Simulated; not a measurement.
**Varying the input for MnO$_{2}$**

The reference input for the program (plane-wave DFT with PAW):

```yaml
crystal:
  lattice:
    - [1.4284348394, 0.824707239, 4.5839315268]
    - [-1.4284348394, 0.824707239, 4.5839315268]
    - [0.0, -1.6494144781, 4.5839315268]
  atoms:
    - { symbol: Mn, position: [0.0, 0.0, 0.0], spin: 4.0 }
    - { symbol: O, position: [0.26436449, 0.26436449, 0.26436449] }
    - { symbol: O, position: [0.73563551, 0.73563551, 0.73563551] }
basis:
  ecutwfc: 420
kpoints:
  mp_grid: { grid: [6, 6, 6] }
hamiltonian:
  xc: pbe
scf:
  occupations: { method: gaussian, width: 0.1 }
  lower_state_search: "off"
output:
  forces: true
  stress: true
  eigenvalues: true
  populations: true
magnetization:
  spin_polarized: true
```

Command:

```bash
dft run input.yaml --threads 1 --pin off --max-ram 1331MiB --backend cpu --events-out ev --progress --plain --runs-dir out
```

The run converges in 13 SCF iterations on 32 irreducible k-points: pressure 4.97 GPa, largest force 0.213 eV/Å, gap on the sampled k-points 0.90 eV, cell moment 3.00 μB.

The inputs are trials, many of them unsound on purpose. Their numbers show the effect of the settings and aren't properties of the material. Each trial's input is given as a difference from the reference's; energies are extrapolated to zero smearing where there is one, and pressure is positive in compression. Charged cells sit in a uniform background, and their pressures hang on that convention.

Trial 1:

```diff
 crystal:
   atoms:
-    - { symbol: Mn, position: [0.0, 0.0, 0.0], spin: 4.0 }
+    - { symbol: Mn, position: [0.0, 0.0, 0.0] }
-basis:
-  ecutwfc: 420
+basis: {}
 hamiltonian:
+  pseudopotentials: { kind: nc }
 scf:
-  occupations: { method: gaussian, width: 0.1 }
-  lower_state_search: "off"
+  occupations: { method: fixed, width: 0.1 }
+  max_iter: 71
-magnetization:
-  spin_polarized: true
```

The program refuses the input:

```text
Error: inconsistent input (scf.occupations.method, magnetization): a σ = 0 step fill (method: fixed, or a smearing width below the step floor) cannot realise an odd electron count (27) without a locked total moment — the per-k integer fill puts the same N_el/2 bands in each spin channel …
```

Next try, with these keys changed back:

```diff
 scf:
-  occupations: { method: fixed, width: 0.1 }
+  occupations: { method: gaussian, width: 0.1 }
```

The run converges in 9 SCF iterations on 32 irreducible k-points: at 1306 eV, the cutoff that these potentials take when none is typed, pressure -4.87 GPa, largest force 0.190 eV/Å, no gap.

Trial 2:

```diff
 crystal:
   atoms:
-    - { symbol: Mn, position: [0.0, 0.0, 0.0], spin: 4.0 }
+    - { symbol: Mn, position: [0.0, 0.0, 0.0], spin: 2.74 }
 kpoints:
-  mp_grid: { grid: [6, 6, 6] }
+  mp_grid: { grid: [5, 1, 5] }
 scf:
+  mixing: { algorithm: msr1, preconditioner: ldos, globalisation: backtrack }
+  initial_density: { chi_scale: 0, normalization: atom }
+  max_iter: 50
```

The program refuses the input:

```text
Error: inconsistent input (scf.mixing.globalisation, scf.mixing.algorithm): a globalisation arm cannot compose with algorithm: msr1 — msr1 already controls and certifies its own steps through its trust region, and a second step-length controller rescaling those steps invalidates its predictive record …
```

Next try, with these keys changed back:

```diff
 scf:
-  mixing: { algorithm: msr1, preconditioner: ldos, globalisation: backtrack }
-  initial_density: { chi_scale: 0, normalization: atom }
```

The run converges in 11 SCF iterations on 9 irreducible k-points: energy 1.58 meV per atom above the reference, pressure 4.94 GPa, largest force 0.200 eV/Å, gap on the sampled k-points 1.19 eV, cell moment 3.00 μB. It warns that the mesh lowers the symmetry.

Trial 3:

```diff
 crystal:
   atoms:
-    - { symbol: Mn, position: [0.0, 0.0, 0.0], spin: 4.0 }
+    - { symbol: Mn, position: [0.0, 0.0, 0.0], spin: 2.74 }
 basis:
-  ecutwfc: 420
+  ecutwfc: "22 Ry"
```

The run converges in 13 SCF iterations on 32 irreducible k-points: energy 372 meV per atom above the reference, pressure 3.81 GPa, largest force 0.081 eV/Å, gap on the sampled k-points 0.91 eV, cell moment 3.00 μB. It warns that the cutoff lies under the recommended one, 420 eV for these potentials.

Trial 4:

```diff
 crystal:
   atoms:
-    - { symbol: Mn, position: [0.0, 0.0, 0.0], spin: 4.0 }
+    - { symbol: Mn, position: [0.0, 0.0, 0.0], spin: 2.74 }
 basis:
-  ecutwfc: 420
+  ecutwfc: 460
 kpoints:
-  mp_grid: { grid: [6, 6, 6] }
+  mp_grid: { kspacing: 0.58 }
 scf:
-  occupations: { method: gaussian, width: 0.1 }
-  lower_state_search: "off"
+  occupations: { method: tetrahedron_uncorrected }
+  max_iter: 100
+  self_checks: high
```

The run converges in 12 SCF iterations on 19 irreducible k-points: energy 2.26 meV per atom below the reference, pressure 5.02 GPa, largest force 0.200 eV/Å, gap on the sampled k-points 0.95 eV, cell moment 3.00 μB. It warns that the printed bands weren't solved further after the SCF.

Trial 5:

```diff
 crystal:
   atoms:
-    - { symbol: Mn, position: [0.0, 0.0, 0.0], spin: 4.0 }
+    - { symbol: Mn, position: [0.0, 0.0, 0.0], spin: 2.74 }
 basis:
-  ecutwfc: 420
+  ecutwfc: 310
 kpoints:
-  mp_grid: { grid: [6, 6, 6] }
+  mp_grid: { grid: [3, 3, 3], shift: [0.25, 0.25, 0.25] }
 scf:
+  max_iter: 40
```

The run converges in 11 SCF iterations on 10 irreducible k-points: energy 273 meV per atom above the reference, pressure 4.12 GPa, largest force 0.181 eV/Å, gap on the sampled k-points 0.98 eV, cell moment 3.00 μB. It warns that the cutoff lies under the recommended one, 420 eV for these potentials.

Trial 6:

```diff
 crystal:
   atoms:
-    - { symbol: Mn, position: [0.0, 0.0, 0.0], spin: 4.0 }
+    - { symbol: Mn, position: [0.0, 0.0, 0.0], spin: 2.74 }
 basis:
-  ecutwfc: 420
+  ecutwfc: 290
 kpoints:
-  mp_grid: { grid: [6, 6, 6] }
+  mp_grid: { grid: [5, 3, 2] }
 scf:
+  max_iter: 20
```

The run converges in 12 SCF iterations on 16 irreducible k-points: energy 491 meV per atom above the reference, pressure 2.61 GPa, largest force 0.019 eV/Å, gap on the sampled k-points 0.90 eV, cell moment 3.00 μB. It warns that the cutoff lies under the recommended one, 420 eV for these potentials; that the mesh lowers the symmetry.

Trial 7:

```diff
 crystal:
   atoms:
-    - { symbol: Mn, position: [0.0, 0.0, 0.0], spin: 4.0 }
+    - { symbol: Mn, position: [0.0, 0.0, 0.0], spin: 2.74 }
 basis:
-  ecutwfc: 420
+  ecutwfc: 340
 kpoints:
-  mp_grid: { grid: [6, 6, 6] }
+  mp_grid: { grid: [1, 6, 3] }
 scf:
-  occupations: { method: gaussian, width: 0.1 }
+  occupations: { method: gaussian, width: 5.9 }
+  max_iter: 93
```

The run converges in 17 SCF iterations on 10 irreducible k-points: energy 499 meV per atom below the reference (the smearing is far too wide for the extrapolation to zero width), pressure 51.53 GPa, largest force 3.237 eV/Å, no gap, cell moment 0.00 μB. It warns that the cutoff lies under the recommended one, 420 eV for these potentials; that the starting moments were lost; that the mesh lowers the symmetry.

Trial 8:

```diff
 crystal:
   atoms:
-    - { symbol: Mn, position: [0.0, 0.0, 0.0], spin: 4.0 }
+    - { symbol: Mn, position: [0.0, 0.0, 0.0], spin: 2.74 }
+total_charge: 30
 basis:
+  ecutrho_ratio: 4
 kpoints:
-  mp_grid: { grid: [6, 6, 6] }
+  mp_grid: { grid: [1, 1, 2] }
 scf:
+  max_iter: 95
```

The program refuses the input:

```text
Error: inconsistent input (total_charge): 30 leaves -3.000 electrons of the 27 valence electrons — a charged cell must keep at least one electron
```

Next try, with these keys changed back:

```diff
-total_charge: 30
```

The run converges in 15 SCF iterations on 2 irreducible k-points: energy 408 meV per atom above the reference, pressure 6.32 GPa, largest force 1.991 eV/Å, gap on the sampled k-points 1.31 eV, cell moment 3.00 μB. It warns that the mesh lowers the symmetry.

Trial 9:

```diff
 crystal:
   atoms:
-    - { symbol: Mn, position: [0.0, 0.0, 0.0], spin: 4.0 }
+    - { symbol: Mn, position: [0.0, 0.0, 0.0], spin: 2.74 }
 hamiltonian:
+  dispersion: d4
```

The run converges in 12 SCF iterations on 32 irreducible k-points: pressure 2.22 GPa, largest force 0.195 eV/Å, gap on the sampled k-points 0.90 eV, cell moment 3.00 μB.

Wall times with 3 atoms in the input, where recorded: PBE single point (9 runs), 1.9 to 11 s each; PBE+D4 single point, 8.1 s. They ran on one thread of Intel Xeon Platinum 8259CL (Skylake/Cascade Lake), where recorded. This isn't a like-for-like benchmark. Some hosts were shared, and the program was a development build.
